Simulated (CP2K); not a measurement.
# TiRh (P4/mmm) in CP2K: reference runs, part 2 of 3

CP2K 2026.2. The steps go on from the part before.

### Step 3. Single point, PBE (atoms moved at random, drawn with an rms of 0.05 Å)

tirh_scf.inp reads:

```
&GLOBAL
  PROJECT tirh_scf
  RUN_TYPE ENERGY_FORCE
  PRINT_LEVEL LOW
&END GLOBAL
&FORCE_EVAL
  METHOD QS
  STRESS_TENSOR ANALYTICAL
  &DFT
    BASIS_SET_FILE_NAME BASIS_MOLOPT_UZH
    POTENTIAL_FILE_NAME POTENTIAL_UZH
    &MGRID
      CUTOFF 450
      REL_CUTOFF 60
      NGRIDS 5
    &END MGRID
    &QS
      METHOD GPW
      EPS_DEFAULT 1.0E-10
    &END QS
    &KPOINTS
      SCHEME MONKHORST-PACK 9 9 8
      GAMMA_CENTERED T
      SYMMETRY T
      SYMMETRY_BACKEND SPGLIB
    &END KPOINTS
    &SCF
      SCF_GUESS ATOMIC
      EPS_SCF 1.0E-6
      MAX_SCF 100
      ADDED_MOS 16
      CHOLESKY OFF
      EPS_EIGVAL 1.0E-7
      &DIAGONALIZATION ON
        ALGORITHM STANDARD
      &END DIAGONALIZATION
      &MIXING ON
        METHOD BROYDEN_MIXING
        ALPHA 0.4
        BETA 1.5
        NBUFFER 8
      &END MIXING
      &SMEAR ON
        METHOD FERMI_DIRAC
        ELECTRONIC_TEMPERATURE [K] 580.226
      &END SMEAR
    &END SCF
    &XC
      &XC_FUNCTIONAL PBE
      &END XC_FUNCTIONAL
    &END XC
    &PRINT
      &KPOINTS ON
      &END KPOINTS
      &MULLIKEN ON
      &END MULLIKEN
      &MO ON
        ENERGIES T
        OCCUPATION_NUMBERS T
        &EACH
          QS_SCF 0
        &END EACH
        ADD_LAST NUMERIC
      &END MO
      &LOWDIN ON
      &END LOWDIN
      &HIRSHFELD ON
        SHAPE_FUNCTION DENSITY
      &END HIRSHFELD
      &E_DENSITY_CUBE ON
        STRIDE 1
      &END E_DENSITY_CUBE
      &V_HARTREE_CUBE ON
        STRIDE 1
      &END V_HARTREE_CUBE
      &ELF_CUBE ON
        STRIDE 1
      &END ELF_CUBE
    &END PRINT
  &END DFT
  &SUBSYS
    &CELL
      A 2.9880000000 0.0000000000 0.0000000000
      B 0.0000000000 2.9880000000 0.0000000000
      C 0.0000000000 0.0000000000 3.3500000000
      PERIODIC XYZ
    &END CELL
    &COORD
      Rh  -0.0199389240 0.0003824640 0.0289038000
      Ti  1.4587147080 1.4966892000 1.7050662500
    &END COORD
    &KIND Rh
      BASIS_SET TZVP-MOLOPT-PBE-GTH-q17
      POTENTIAL GTH-PBE-q17
    &END KIND
    &KIND Ti
      BASIS_SET TZVP-MOLOPT-PBE-GTH-q12
      POTENTIAL GTH-PBE-q12
    &END KIND
    &PRINT
      &ATOMIC_COORDINATES ON
      &END ATOMIC_COORDINATES
      &CELL ON
      &END CELL
      &SYMMETRY ON
      &END SYMMETRY
    &END PRINT
  &END SUBSYS
  &PRINT
    &FORCES ON
    &END FORCES
    &STRESS_TENSOR ON
    &END STRESS_TENSOR
  &END PRINT
&END FORCE_EVAL
```

Potentials or basis: POTENTIAL_UZH Rh GTH-PBE-q17, Ti GTH-PBE-q12; TZVP-MOLOPT-PBE-GTH basis.

Command:

```console
$ OMP_NUM_THREADS=1 cp2k.psmp -i tirh_scf.inp -o tirh_scf.out
```

tirh_scf.out:

```text

 CP2K| version string:                                       CP2K version 2026.2
 CP2K| Input file name                                              tirh_scf.inp

 GLOBAL| Force Environment number                                              1
 GLOBAL| Basis set file name                                    BASIS_MOLOPT_UZH
 GLOBAL| Potential file name                                       POTENTIAL_UZH
 GLOBAL| MM Potential file name                                     MM_POTENTIAL
 GLOBAL| Coordinate file name                                      __STD_INPUT__
 GLOBAL| Method name                                                        CP2K
 GLOBAL| Project name                                                   tirh_scf
 GLOBAL| Run type                                                   ENERGY_FORCE
 GLOBAL| FFT library                                                       FFTW3
 GLOBAL| Diagonalization library                                       ScaLAPACK
 GLOBAL| Cholesky decomposition library                                ScaLAPACK
 GLOBAL| DGEMM library                                                      BLAS
 GLOBAL| Direct generalized diagonalization requested                          F
 GLOBAL| Matrix multiplication library                                 ScaLAPACK
 GLOBAL| Global print level                                                  LOW
 GLOBAL| Total number of message passing processes                             1
 GLOBAL| Number of threads for this process                                    1
 GLOBAL| CPU model name                                                  UNKNOWN

 CELL| Volume [angstrom^3]:                                            29.909282
 CELL| Vector a [angstrom]:       2.988     0.000     0.000   |a| =     2.988000
 CELL| Vector b [angstrom]:       0.000     2.988     0.000   |b| =     2.988000
 CELL| Vector c [angstrom]:       0.000     0.000     3.350   |c| =     3.350000
 CELL| Angle (b,c), alpha [degree]:                                    90.000000
[... 711 lines left out ...]

  #Atom  Element  Kind  Ref Charge     Population                    Net charge
      1       Rh     1      17.000         16.988                         0.012
      2       Ti     2      12.000         12.012                        -0.012

  Total Charge                                                           -0.000
 !-----------------------------------------------------------------------------!

 LOWDIN POPULATION ANALYSIS

 #  Atom  Element  Kind  Atomic population                           Net charge
       1     Rh       1         16.846902                              0.153098
       2     Ti       2         12.153098                             -0.153098
 # Total charge                             29.000000                  0.000000

               ----- ELF is computed on the real space grid -----

 ELF is written in Cube    file format to the file:

 tirh_scf-ELF_S1-1_0.cube

 ENERGY| Total FORCE_EVAL ( QS ) energy [hartree]           -167.665867297998375

 FORCES| Atomic forces [hartree/bohr]
 FORCES|   Atom     x               y               z               |f|
 FORCES|      1 -1.18945294E-03  1.80924621E-04  9.16033962E-05   1.20661642E-03
 FORCES|      2  1.24682100E-03 -2.31235283E-04 -5.51807893E-06   1.26809417E-03
 FORCES| Sum     5.73680644E-05 -5.03106621E-05  8.60853173E-05
 FORCES| Total atomic force                                       1.15034514E-04

 STRESS| Analytical stress tensor [bar]
 STRESS|                        x                   y                   z
 STRESS|      x        2.95948064264E+03  -7.06931875232E+00  -6.76114775240E+00
 STRESS|      y       -7.06931875232E+00   3.47981935608E+03   1.38259830255E+00
 STRESS|      z       -6.76114775240E+00   1.38259830255E+00   3.23900591657E+04
 STRESS| 1/3 Trace                                             1.29431197215E+04
 STRESS| Determinant                                           3.33565881419E+11

 STRESS| Eigenvectors and eigenvalues of the analytical stress tensor [bar]
 STRESS|                        1                   2                   3
 STRESS| Eigenvalues   2.95938307229E+03   3.47991530690E+03   3.23900607852E+04
 STRESS|      x           0.999907739776     -0.013581574033     -0.000229743553
 STRESS|      y           0.013581585375      0.999907764869      0.000047880001
 STRESS|      z           0.000229072077     -0.000050995865      0.999999972463
```

It took 4.9 min on 1 thread of Arm Neoverse N1, shared host; peak memory 0.47 GiB.

Results:

* Free energy: -4562.4203 eV
* Pressure: 1.3 GPa
* Largest force: 0.065 eV/Å
* Band gap on the k mesh: none (metal or under the smearing width)
* Mulliken charges: Rh -0.49; Ti +0.49 e
* Hirshfeld charges: Rh +0.01; Ti -0.01 e

Forces on the atoms (eV/Å):
```
Rh  -0.061  0.009  0.005
Ti   0.064 -0.012  0.000
```

Levels at points of the mesh, in eV from the Fermi level:
```
           k point  band 12  band 13  band 14  band 15  band 16  band 17
(0.00, 0.00, 0.00)    -2.43    -2.43    -1.75     0.33     1.25     2.52
(0.00, 0.00, 0.50)    -2.25    -2.25    -1.35    -1.26    -0.41     0.75
```

Caveat: Mulliken charges move with the basis; the basis of atomic orbitals isn't converged, which shifts pressures, moduli and gaps.

### Step 4. Single point, PBE, 14.95 Å³/atom

tirh_eos.inp reads:

```
&GLOBAL
  PROJECT tirh_eos
  RUN_TYPE ENERGY_FORCE
  PRINT_LEVEL LOW
&END GLOBAL
&FORCE_EVAL
  METHOD QS
  STRESS_TENSOR ANALYTICAL
  &DFT
    BASIS_SET_FILE_NAME BASIS_MOLOPT_UZH
    POTENTIAL_FILE_NAME POTENTIAL_UZH
    &MGRID
      CUTOFF 450
      REL_CUTOFF 60
      NGRIDS 4
    &END MGRID
    &QS
      METHOD GPW
      EPS_DEFAULT 1.0E-10
    &END QS
    &KPOINTS
      SCHEME MONKHORST-PACK 9 9 8
      GAMMA_CENTERED T
      SYMMETRY T
      SYMMETRY_BACKEND SPGLIB
    &END KPOINTS
    &SCF
      SCF_GUESS ATOMIC
      EPS_SCF 1.0E-6
      MAX_SCF 100
      ADDED_MOS 16
      CHOLESKY OFF
      EPS_EIGVAL 1.0E-7
      &DIAGONALIZATION ON
        ALGORITHM STANDARD
      &END DIAGONALIZATION
      &MIXING ON
        METHOD BROYDEN_MIXING
        ALPHA 0.4
        BETA 1.5
        NBUFFER 8
      &END MIXING
      &SMEAR ON
        METHOD FERMI_DIRAC
        ELECTRONIC_TEMPERATURE [K] 580.226
      &END SMEAR
    &END SCF
    &XC
      &XC_FUNCTIONAL
        &GGA_X_PBE
        &END GGA_X_PBE
        &GGA_C_PBE
        &END GGA_C_PBE
      &END XC_FUNCTIONAL
    &END XC
    &PRINT
      &KPOINTS ON
      &END KPOINTS
      &MULLIKEN ON
      &END MULLIKEN
      &MO ON
        ENERGIES T
        OCCUPATION_NUMBERS T
        &EACH
          QS_SCF 0
        &END EACH
        ADD_LAST NUMERIC
      &END MO
    &END PRINT
  &END DFT
  &SUBSYS
    &CELL
      A 2.9880000000 0.0000000000 0.0000000000
      B 0.0000000000 2.9880000000 0.0000000000
      C 0.0000000000 0.0000000000 3.3500000000
      PERIODIC XYZ
    &END CELL
    &COORD
      SCALED
      Rh  0.0000000000 0.0000000000 0.0000000000
      Ti  0.5000000000 0.5000000000 0.5000000000
    &END COORD
    &KIND Rh
      BASIS_SET TZVP-MOLOPT-PBE-GTH-q17
      POTENTIAL GTH-PBE-q17
    &END KIND
    &KIND Ti
      BASIS_SET TZVP-MOLOPT-PBE-GTH-q12
      POTENTIAL GTH-PBE-q12
    &END KIND
    &PRINT
      &ATOMIC_COORDINATES ON
      &END ATOMIC_COORDINATES
      &CELL ON
      &END CELL
      &SYMMETRY ON
      &END SYMMETRY
    &END PRINT
  &END SUBSYS
  &PRINT
    &FORCES ON
    &END FORCES
    &STRESS_TENSOR ON
    &END STRESS_TENSOR
  &END PRINT
&END FORCE_EVAL
```

Command:

```console
$ OMP_NUM_THREADS=1 cp2k.psmp -i tirh_eos.inp -o tirh_eos.out
```

It took 3.4 min on 1 thread of Arm Neoverse N1, shared host; peak memory 0.38 GiB.

Results (log left out):

```yaml
Free_energy: -4562.4206 eV
Pressure: 1.3 GPa
Band_gap_on_the_k_mesh: none (metal or under the smearing width)
Mulliken_charges: Rh -0.49; Ti +0.49 e
```

Caveat: Mulliken charges move with the basis; the basis of atomic orbitals isn't converged, which shifts pressures, moduli and gaps.

### Step 5. Single point, PBE, 14.66 Å³/atom (volume scaled by 0.98)

tirh_eos.inp: that of step 4 with these lines changed.

```diff
@@ -11,2 +11,3 @@
     POTENTIAL_FILE_NAME POTENTIAL_UZH
+    WFN_RESTART_FILE_NAME previous-RESTART.kp
     &MGRID
@@ -27,3 +28,3 @@
     &SCF
-      SCF_GUESS ATOMIC
+      SCF_GUESS RESTART
       EPS_SCF 1.0E-6
@@ -72,5 +73,5 @@
     &CELL
-      A 2.9880000000 0.0000000000 0.0000000000
-      B 0.0000000000 2.9880000000 0.0000000000
-      C 0.0000000000 0.0000000000 3.3500000000
+      A 2.9679457045 0.0000000000 0.0000000000
+      B 0.0000000000 2.9679457045 0.0000000000
+      C 0.0000000000 0.0000000000 3.3275161011
       PERIODIC XYZ
```

Potentials or basis: POTENTIAL_UZH Rh GTH-PBE-q17, Ti GTH-PBE-q12; TZVP-MOLOPT-PBE-GTH basis.

Command:

```console
$ OMP_NUM_THREADS=1 cp2k.psmp -i tirh_eos.inp -o tirh_eos.out
```

tirh_eos.out:

```text

 CP2K| version string:                                       CP2K version 2026.2
 CP2K| Input file name                                              tirh_eos.inp

 GLOBAL| Force Environment number                                              1
 GLOBAL| Basis set file name                                    BASIS_MOLOPT_UZH
 GLOBAL| Potential file name                                       POTENTIAL_UZH
 GLOBAL| MM Potential file name                                     MM_POTENTIAL
 GLOBAL| Coordinate file name                                      __STD_INPUT__
 GLOBAL| Method name                                                        CP2K
 GLOBAL| Project name                                                   tirh_eos
 GLOBAL| Run type                                                   ENERGY_FORCE
 GLOBAL| FFT library                                                       FFTW3
[... 6 lines left out ...]
 GLOBAL| Total number of message passing processes                             1
 GLOBAL| Number of threads for this process                                    1
 GLOBAL| CPU model name                                                  UNKNOWN

 CELL| Volume [angstrom^3]:                                            29.311097
 CELL| Vector a [angstrom]:       2.968     0.000     0.000   |a| =     2.967946
 CELL| Vector b [angstrom]:       0.000     2.968     0.000   |b| =     2.967946
 CELL| Vector c [angstrom]:       0.000     0.000     3.328   |c| =     3.327516
 CELL| Angle (b,c), alpha [degree]:                                    90.000000
 CELL| Angle (a,c), beta  [degree]:                                    90.000000
 CELL| Angle (a,b), gamma [degree]:                                    90.000000
 CELL| Numerically orthorhombic:                                             YES
 CELL| Periodicity                                                           XYZ

[... 180 lines left out ...]
 MO|      6              -0.680177             -18.508545               2.000000
[... 504 lines left out ...]
 MO|     30               1.484758              40.402331               0.000000
 MO|     31               1.556045              42.342125               0.000000
 MO| Sum:                                                              28.002311
 MO| E(Fermi):            0.560734 a.u.         15.258338 eV

 [... the levels of further k-points ...]

 !-----------------------------------------------------------------------------!
                     Mulliken Population Analysis

 #  Atom  Element  Kind  Atomic population                           Net charge
       1     Rh       1         17.499714                             -0.499714
       2     Ti       2         11.500286                              0.499714
 # Total charge                             29.000000                 -0.000000

 !-----------------------------------------------------------------------------!

 ENERGY| Total FORCE_EVAL ( QS ) energy [hartree]           -167.665424129970887

 FORCES| Atomic forces [hartree/bohr]
 FORCES|   Atom     x               y               z               |f|
 FORCES|      1  1.51703736E-09  1.51686739E-09  1.48242708E-09   2.60765777E-09
 FORCES|      2  1.03151229E-10  1.03347409E-10  4.72674066E-11   1.53476613E-10
 FORCES| Sum     1.62018859E-09  1.62021480E-09  1.52969448E-09
 FORCES| Total atomic force                                       2.75500858E-09

 STRESS| Analytical stress tensor [bar]
 STRESS|                        x                   y                   z
 STRESS|      x        4.44306964018E+04   9.84237791141E-04   9.87798447302E-04
 STRESS|      y        9.84237791141E-04   4.44306964058E+04   9.88136447646E-04
 STRESS|      z        9.87798447302E-04   9.88136447646E-04   7.41590567250E+04
 STRESS| 1/3 Trace                                             5.43401498442E+04
 STRESS| Determinant                                           1.46396413715E+14

 STRESS| Eigenvectors and eigenvalues of the analytical stress tensor [bar]
 STRESS|                        1                   2                   3
 STRESS| Eigenvalues   4.44306954196E+04   4.44306973880E+04   7.41590567250E+04
 STRESS|      x           0.707820146429      0.706392695538      0.000000033227
 STRESS|      y          -0.706392695538      0.707820146429      0.000000033239
 STRESS|      z          -0.000000000039     -0.000000046999      1.000000000000
```

Run time: 3.8 min. Hardware: 1 thread of Arm Neoverse N1, shared host; peak memory 0.38 GiB.

Results:

| Item | Value |
| --- | --- |
| Free energy | -4562.4082 eV |
| Pressure | 5.4 GPa |
| Band gap on the k mesh | none (metal or under the smearing width) |
| Mulliken charges | Rh -0.50; Ti +0.50 e |

Caveat: Mulliken charges move with the basis; the basis of atomic orbitals isn't converged, which shifts pressures, moduli and gaps.

(Continued in part 3 of 3.)
